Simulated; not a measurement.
SiOs, DFT, PBE, all-electron LAPW, scalar-relativistic, on 1 thread of Intel(R) Xeon(R) 6975P-C (Granite Rapids) (shared host).

Command: `dft run input.yaml --threads 1 --pin off --max-ram 2048MiB --backend cpu --events-out ev --progress --plain --runs-dir out`

```yaml
crystal:
  lattice:
    - [2.937789, 0.0, 0.0]
    - [0.0, 2.937789, 0.0]
    - [0.0, 0.0, 2.937789]
  atoms:
    - { symbol: Si, position: [0.455, 0.455, 0.455] }
    - { symbol: Os, position: [0.045, 0.045, 0.045] }
kpoints:
  mp_grid: { grid: [10, 10, 10] }
scf:
  occupations: { method: fermi_dirac, width: 0.05 }
hamiltonian:
  xc: pbe
  pseudopotentials: { kind: all_electron, lapw: { basis_error: 0.001 } }
output:
  forces: true
  stress: true
  eigenvalues: true
  populations: true
```

Question: How large is the problem that the program sets up?

Answer: 116 irreducible k-points, 485 plane waves at Γ, 35 bands.

Question: About how long does it take, and how much memory?

Answer: 35 s of wall time for 9 SCF iterations, with a peak of 0.55 GiB. Times on shared machines scatter by tens of per cent.
